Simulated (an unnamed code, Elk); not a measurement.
# KF: functional and spin–orbit coupling in an all-electron code

```xyz
2
Lattice="3.2590 0.0000 0.0000 0.0000 3.2590 0.0000 0.0000 0.0000 3.2590" Properties=species:S:1:pos:R:3 pbc="T T T"
K     0.0000    0.0000    0.0000
F     1.6295    1.6295    1.6295
```

Atoms are numbered in the order listed.

Structure from Materials Project entry mp-8454 (possibly hypothetical), not relaxed further.

Level of theory: Elk 11.2.3 with local patches, DFT, PBE, all-electron APW+lo, Dirac cores, scalar-relativistic bands.

Settings: a Γ-centred 7×7×7 k mesh, Fermi–Dirac smearing of 0.0136 eV, R·Kmax = 8 on the mean sphere radius, lmax = 10, no spin polarisation; local orbitals for empty d or f shells were added to the species files; the unnamed code's LAPW agrees with Elk's plain run of this crystal within 0.15 eV in the gap (where the two part, Elk's levels and gaps are left out).

Sphere radii are held at K 2.40, F 2.00 bohr in all runs.

```tsv
run	gap on the k mesh (eV)	sphere charge K1 (e)	sphere charge F2 (e)
base (PBE)	6.30	17.608	8.993
spin-orbit coupling on	6.30	17.608	8.993
TB-mBJ exchange potential	9.62	17.699	9.219
```

TB-mBJ is a potential without an energy functional, made for band gaps.

Wall times with 2 atoms in the input: unnamed code, 6.6 s on one thread (processor not recorded). The unnamed code was a development build.
